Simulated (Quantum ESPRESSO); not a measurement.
Crystal: CuPt.

```
Pt Cu
1.0
     1.36230    0.78652    4.24445
    -1.36230    0.78652    4.24445
     0.00000   -1.57305    4.24445
Pt Cu
1 1
Cartesian
  0.0000 0.0000 6.3667
  0.0000 0.0000 0.0000
```

The cell comes from a database or a generator and needn't be the stable form of this composition.

```yaml
Program: Quantum ESPRESSO 7.5
Task: relaxation of cell and atoms
Functional: PBEsol
Potentials_or_basis: GBRV 1.5 PBEsol
Cutoff: 762 eV
Density_cutoff: 6095 eV
k_mesh: 8 × 8 × 8
Occupations: fermi-dirac, width 0.05 eV
Spin: no spin polarisation
```

At the start: pressure -4.1 GPa; volume 13.64 Å³/atom.

Task: How do energy, volume and symmetry change on relaxing?

Result: Over 3 steps the energy falls by 2.7 meV/atom and the volume is 13.40 Å³/atom (-1.8 %); space group R-3m (No. 166, to 0.05 Å).

Step by step:
```tsv
step	energy change (eV)	largest force (eV/Å)	pressure (GPa)	volume (Å³)
1	0.0000	0.0000	-4.12	27.29
2	-0.0037	0.0000	-2.45	27.08
3	-0.0053	0.0000	-0.03	26.79
```

Final structure:
```
Pt Cu
1.0
     1.35403    0.78175    4.21841
    -1.35403    0.78175    4.21841
     0.00000   -1.56350    4.21841
Pt Cu
1 1
Cartesian
  0.0000 0.0000 6.3276
  0.0000 0.0000 0.0000
```

Caveat: the k mesh is coarse.

Cost: the PBEsol cell relaxation behind this (2 atoms in its input) took 6.3 min (wall time) on 2 MPI ranks of Intel Xeon at 2.5 GHz (Skylake/Cascade Lake). The host was shared with other jobs.
